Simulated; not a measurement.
Input and command of a calculation (plane waves; scalar-relativistic PAW potentials unless the input names others):

```yaml
crystal:
  lattice:
    - [3.7096893944, 0.1097941654, 0.007782021]
    - [1.9485947027, 3.0545102967, 0.1034709071]
    - [0.0903878169, 2.205806021, 8.6281510079]
  atomss: [{ symbol: Hg, position: [0.5, 0.0, 0.0] }]
basis:
  ecutwfc: 420
kpoints:
  mp_grid: { grid: [10, 10, 4] }
hamiltonian:
  xc: pbe
scf:
  occupations: { method: gaussian, width: 0.02 }
  max_iter: 100
output:
  forces: true
  eigenvalues: true
  stress: true
```

```bash
dft run input.yaml --threads 1 --pin off --max-ram 1331MiB --backend cpu --events-out ev --progress --plain --runs-dir out
```

Q: What is wrong with this input?

A: The program refuses it, because of a misspelt key (the key crystal.atoms typed as atomss). With the key spelt rightly it is accepted.

Abridged log:
```
Error: YAML parse error: error: line 6 column 3: unknown field `atomss`, expected one of checkpoint, saddle_side, structure_sha256, lattice, periodic, space_group, setting, atoms, reduce_to_primitive, conventional_axes, supercell, defects, symmetry, host
 --> <input>:6:3
  |
4 |     - [1.9485947027, 3.0545102967, 0.1034709071]
5 |     - [0.0903878169, 2.205806021, 8.6281510079]
6 |   atomss: [{ symbol: Hg, position: [0.5, 0.0, 0.0] }]
  |   ^ unknown field `atomss`, expected one of checkpoint, saddle_side, structure_sha256, lattice, periodic, space_group, setting, atoms, reduce_to_primitive, conventional_axes, supercell, defects, symmetry, host
7 | basis:
8 |   ecutwfc: 420
  |
```